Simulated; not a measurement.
# Response of LiAg to small distortions

```xyz
2
Lattice="3.1680 0.0000 0.0000 0.0000 3.1680 0.0000 0.0000 0.0000 3.1680" Properties=species:S:1:pos:R:3 pbc="T T T"
Li    0.0000    0.0000    0.0000
Ag    1.5840    1.5840    1.5840
```

Atoms are numbered in the order listed.

The geometry is COD entry 9008815, unchecked; take it as a test cell.

The calculation used an electronic-structure code, DFT, LDA, all-electron LAPW, scalar-relativistic.

Settings: a Γ-centred 13×13×13 k mesh, Fermi–Dirac smearing of 0.05 eV, basis error target 0.5 meV/atom, no spin polarisation.

The unchanged cell is at -5.16 GPa.

In a metal, stresses and small energies carry noise from the k mesh.

x, y and z are the Cartesian axes of the cell as listed; fractional coordinates follow a strain, and an engineering shear is twice the off-diagonal strain component.

One change gave: energy change under 1 meV/atom; stress change (xx, yy, zz, yz, xz, xy) 0.01, 0.01, 0.01, 0.29, 0.29, 0.29 GPa, compression positive. Which change was it?
A. equal xy, yz and zx engineering shear strains of +1 %
B. equal xy, yz and zx engineering shear strains of -1 %
C. equal xy, yz and zx engineering shear strains of +2 %
D. equal xy, yz and zx engineering shear strains of -2 %

B. For equal xy, yz and zx engineering shear strains of -2 %: energy change +2 meV/atom; stress change (xx, yy, zz, yz, xz, xy) 0.05, 0.05, 0.05, 0.59, 0.59, 0.59 GPa, compression positive. For equal xy, yz and zx engineering shear strains of +1 %: energy change under 1 meV/atom; stress change (xx, yy, zz, yz, xz, xy) 0.01, 0.01, 0.01, -0.27, -0.27, -0.27 GPa, compression positive. For equal xy, yz and zx engineering shear strains of +2 %: energy change +1 meV/atom; stress change (xx, yy, zz, yz, xz, xy) 0.04, 0.04, 0.04, -0.52, -0.52, -0.52 GPa, compression positive.

Run times: 5 timed runs behind this (inputs of 2 atoms) took 15 to 18 s of wall time each (median 15 s), on one thread of Arm Neoverse V2 or Intel Xeon 6975P-C (Granite Rapids). Launch command: `dft run input.yaml --threads 1 --pin off --max-ram 3072MiB --backend cpu --events-out ev --progress --plain --runs-dir out`. The hosts were shared with other jobs. The program was a development build.
